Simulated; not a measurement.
# AlAs: response to strain

AlAs is deformed so: equal xy, yz and zx engineering shear strains of +1 %. What stress and forces result, by LAPW, PAW and all-electron datasets made for the crystal?

Computed with an electronic-structure code (DFT PBE, scalar-relativistic, unless a step's input says otherwise).

## 1. Starting point

It takes space group F-43m (No. 216, cubic). Conventional cell: a = 5.661 Å, b = 5.661 Å, c = 5.661 Å, α = 90.00°, β = 90.00°, γ = 90.00°. Al (site symmetry -43m) has 4 As at 2.45 Å as nearest neighbours. As (site symmetry -43m) has 4 Al at 2.45 Å as nearest neighbours.

Coordinates:

```
CELL_PARAMETERS angstrom
0.00000 2.83040 2.83040
2.83040 0.00000 2.83040
2.83040 2.83040 0.00000
ATOMIC_POSITIONS crystal
Al 0.00000 0.00000 0.00000
As 0.75000 0.75000 0.75000
```

Atoms are numbered in the order of the input: Al1, As2.

## 2. After the deformation

Space group F-43m before, R3m after.

## 3. Full-potential LAPW

The input, input.yaml:

```yaml
crystal:
  lattice:
    - [0.028304, 2.844552, 2.844552]
    - [2.844552, 0.028304, 2.844552]
    - [2.844552, 2.844552, 0.028304]
  atoms:
    - { symbol: Al, position: [0.0, 0.0, 0.0] }
    - { symbol: As, position: [0.75, 0.75, 0.75] }
kpoints:
  mp_grid: { grid: [10, 10, 10] }
  band_path:
    path:
      - [0.0, 0.0, 0.0]
      - [-0.5, -0.5, -0.5]
      - [-0.5, -0.247543133, -0.752456867]
      - [-0.247543133, 0.247543133, -0.5]
      - [0.0, 0.0, -0.5]
      - [0.0, 0.0, 0.0]
      - [0.0, 0.3737715665, -0.3737715665]
      - [-0.3737715665, 0.0, -0.6262284335]
      - [-0.5, 0.0, -0.5]
    npoints: 5
scf:
  occupations: { method: fermi_dirac, width: 0.05 }
hamiltonian:
  xc: pbe
  pseudopotentials: { kind: all_electron, lapw: { basis_error: 0.0005 } }
output:
  forces: true
  stress: true
  eigenvalues: true
```

Launch:

```bash
$ dft run input.yaml --threads 1 --pin off --max-ram 3072MiB --backend cpu --events-out ev --progress --plain --runs-dir out
```

## 4. Frozen-core PAW

The input, input.yaml:

```yaml
crystal:
  lattice:
    - [0.028304, 2.844552, 2.844552]
    - [2.844552, 0.028304, 2.844552]
    - [2.844552, 2.844552, 0.028304]
  atoms:
    - { symbol: Al, position: [0.0, 0.0, 0.0] }
    - { symbol: As, position: [0.75, 0.75, 0.75] }
kpoints:
  mp_grid: { grid: [10, 10, 10] }
scf:
  occupations: { method: fermi_dirac, width: 0.05 }
hamiltonian:
  xc: pbe
  pseudopotentials: { kind: paw }
output:
  forces: true
  stress: true
  eigenvalues: true
  efg: { contact_densities: true }
```

## 5. Datasets made for this crystal

input.yaml: that of step 4 with these lines changed.

```diff
@@ -14,3 +14,3 @@
   xc: pbe
-  pseudopotentials: { kind: paw }
+  pseudopotentials: { kind: all_electron, datasets: crystal }
 output:
```

(Steps that only read results are left out.)

Q: Predict the outcome of this session. Wanted: pressure; largest shear or deviatoric stress.

As calculated:

| quantity | value |
| --- | --- |
| pressure | LAPW 2.60, PAW 2.62, crystal datasets 2.59 GPa |
| largest shear or deviatoric stress (LAPW) | 0.77 GPa |

What this shows: The largest part of the stress beyond the pressure is 0.77 GPa in size; the atoms are carried along and not relaxed. No run of the undeformed cell stands beside it, so the pressure holds what the given cell had before the change. PAW: stress within 0.02 GPa of LAPW, forces within 1 meV/Å. Crystal datasets: stress within 0.01 GPa of LAPW, forces within 1 meV/Å.

Time and hardware: 3 timed runs behind this (inputs of 2 atoms) took 7.7 to 52 s of wall time each, on one thread of Arm Neoverse V1. The hosts were shared, and the program was a development build.
